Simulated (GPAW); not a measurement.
**CrAgS2: band structure with PBEsol**

Crystal: CrAgS2.

```xyz
4
Lattice="1.7487 1.0096 6.8270 -1.7487 1.0096 6.8270 0.0000 -2.0192 6.8270" Properties=species:S:1:pos:R:3 pbc="T T T"
Ag    0.0000    0.0000   17.2860
Cr    0.0000    0.0000    0.0000
S     0.0000    0.0000    5.4459
S     0.0000    0.0000   14.9245
```

```
Program             : GPAW 26.7.0
Task                : band structure
Functional          : PBEsol
Potentials or basis : PAW data sets generated in the run's folder for this functional
Cutoff              : 600 eV
Basis               : pw
k mesh              : 6 × 6 × 6
Occupations         : fermi-dirac, width 0.05 eV
Spin                : collinear spin, ferromagnetic start
Starting moments    : [0.0, 3.0, 0.0, 0.0] μB
Ranks               : 4
Maxiter             : 150
Band path           : GLB1,BZGX,QFP1Z,LP
Band points         : 80
```

* Pressure: -3.4 GPa
* Largest force: 0.511 eV/Å
* Band gap on the k mesh: 0.61 eV, indirect (least direct gap 0.98 eV)
* Band gap along the path: 0.61 eV, indirect (least direct gap 0.76 eV)
* Net moment: 3.00 μB per cell
* Site moments: Ag +0.01; Cr +2.74; S -0.03, -0.07 μB

Forces on the atoms (eV/Å):
```
Ag   0.000  0.000  0.431
Cr   0.000  0.000 -0.104
S    0.000  0.000  0.184
S    0.000  0.000 -0.511
```

Stress tensor (GPa, compression positive):
```
-3.01  0.00  0.00
 0.00 -3.01  0.00
 0.00  0.00 -4.12
```

Levels at the corners of the path, in eV from the valence-band top:
Spin up:
| point | band 15 | band 16 | band 17 | band 18 | band 19 | band 20 | band 21 | band 22 | band 23 | band 24 |
| --- | --- | --- | --- | --- | --- | --- | --- | --- | --- | --- |
| Γ | -1.33 | -1.33 | -1.17 | -0.14 | -0.14 | 1.96 | 2.18 | 2.18 | 5.51 | 7.62 |
| L | -1.93 | -1.48 | -1.28 | -0.80 | -0.58 | 1.42 | 1.79 | 3.89 | 5.05 | 5.66 |
| B1 | -2.08 | -1.88 | -1.08 | -0.49 | -0.43 | 1.15 | 1.65 | 3.90 | 4.47 | 5.94 |
| B | -2.08 | -1.88 | -1.08 | -0.49 | -0.43 | 1.15 | 1.65 | 3.90 | 4.47 | 5.94 |
| Z | -1.31 | -1.31 | -0.51 | -0.51 | -0.47 | 2.40 | 2.40 | 3.73 | 4.95 | 6.05 |
| Γ | -1.33 | -1.33 | -1.17 | -0.14 | -0.14 | 1.96 | 2.18 | 2.18 | 5.51 | 7.62 |
| X | -2.05 | -1.92 | -1.08 | -0.49 | -0.41 | 1.11 | 1.65 | 3.90 | 4.86 | 5.53 |
| Q | -2.05 | -1.92 | -1.08 | -0.49 | -0.41 | 1.11 | 1.65 | 3.90 | 4.86 | 5.53 |
| F | -2.15 | -1.71 | -1.17 | -0.80 | -0.63 | 2.05 | 2.28 | 2.64 | 3.32 | 6.42 |
| P1 | -1.95 | -1.75 | -1.21 | -0.79 | -0.60 | 1.72 | 2.16 | 2.85 | 3.83 | 6.28 |
| Z | -1.31 | -1.31 | -0.51 | -0.51 | -0.47 | 2.40 | 2.40 | 3.73 | 4.95 | 6.05 |
| L | -1.93 | -1.48 | -1.28 | -0.80 | -0.58 | 1.42 | 1.79 | 3.89 | 5.05 | 5.66 |
| P | -1.95 | -1.75 | -1.21 | -0.79 | -0.60 | 1.73 | 2.16 | 2.85 | 3.83 | 6.28 |
Spin down:
```
point  band 12  band 13  band 14  band 15  band 16  band 17  band 18  band 19  band 20  band 21
    Γ    -2.64    -2.64    -1.38    -0.15    -0.15     1.03     1.31     1.31     2.54     3.35
    L    -3.15    -2.62    -2.46    -1.77    -1.40     0.88     2.17     2.33     2.94     3.13
   B1    -3.46    -2.94    -2.63    -1.76    -1.53     1.69     1.99     2.22     2.48     3.05
    B    -3.46    -2.94    -2.63    -1.76    -1.53     1.69     1.99     2.22     2.48     3.05
    Z    -3.54    -2.33    -2.33    -0.54    -0.54     1.32     1.32     1.95     3.55     3.55
    Γ    -2.64    -2.64    -1.38    -0.15    -0.15     1.03     1.31     1.31     2.54     3.35
    X    -3.47    -2.83    -2.72    -1.74    -1.57     1.69     2.05     2.19     2.45     3.05
    Q    -3.47    -2.83    -2.73    -1.74    -1.57     1.69     2.05     2.19     2.45     3.05
    F    -3.14    -2.20    -2.14    -1.90    -1.56     0.61     2.21     2.37     3.07     3.37
   P1    -3.15    -2.33    -2.12    -1.75    -1.63     0.66     2.21     2.33     2.98     3.39
    Z    -3.54    -2.33    -2.33    -0.54    -0.54     1.32     1.32     1.95     3.55     3.55
    L    -3.15    -2.62    -2.46    -1.77    -1.40     0.88     2.17     2.33     2.94     3.13
    P    -3.15    -2.33    -2.12    -1.75    -1.63     0.66     2.21     2.33     2.98     3.39
```

It took 5.1 min on 4 MPI ranks on Intel(R) Xeon(R) Platinum 8259CL CPU @ 2.50GHz (Skylake/Cascade Lake), on a shared host, peak memory 0.52 GiB a rank.

Caveat: a cell with one magnetic atom can't hold antiferromagnetic order, which such compounds often take; the program warned that so skewed a cell can give wrong results.
